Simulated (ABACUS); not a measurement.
## AlP in ABACUS: the effect of exact exchange share

Crystal: AlP.

```
P Al
1.0
     0.00000    2.72550    2.72550
     2.72550    0.00000    2.72550
     2.72550    2.72550    0.00000
P Al
1 1
Direct
  0.75000 0.75000 0.75000
  0.00000 0.00000 0.00000
```

Alike in all runs:

| Property | Result |
| --- | --- |
| Program | ABACUS 3.10.1 |
| Task | single point |
| Potentials or basis | PseudoDojo NC SR 0.4.1 PBE standard |
| Cutoff | 1361 eV |
| Density cutoff | 5442 eV |
| Basis | DZP LCAO (the cutoffs set its grid) |
| k mesh | 4 × 4 × 4 |
| Occupations | fermi-dirac, width 0.05 eV |
| Spin | no spin polarisation |

| exact exchange share | functional | gap on the mesh (eV) |
| --- | --- | --- |
| 0.1 | PBE0-type (share 0.1) | ? |
| 0.25 | PBE0-type (share 0.25) | 2.96 |
| 0.4 | PBE0-type (share 0.4) | 3.84 |

**Question.** What does the run with exact exchange share 0.1 give?

**Answer.** gap on the mesh 2.11 eV.

Caveats: all runs use coarse meshes; the atomic orbitals were generated for these runs and aren't a published set; the hybrid runs on potentials with a model core; gaps of hybrids in this basis differ from plane-wave ones by up to 0.1 eV; the basis of atomic orbitals isn't converged, which shifts pressures, moduli and gaps.

A k mesh can miss the band edges.

Runs at the PBE level aren't shown here.

Timing: 3 timed runs behind this (PBE0-type single point; inputs of 2 atoms) took 46 to 61 s of wall time each, on 8 threads of AMD EPYC 9R45 (Zen 5). Launch command: `OMP_NUM_THREADS=8 abacus > log`. The hosts were shared, so the times are rough.
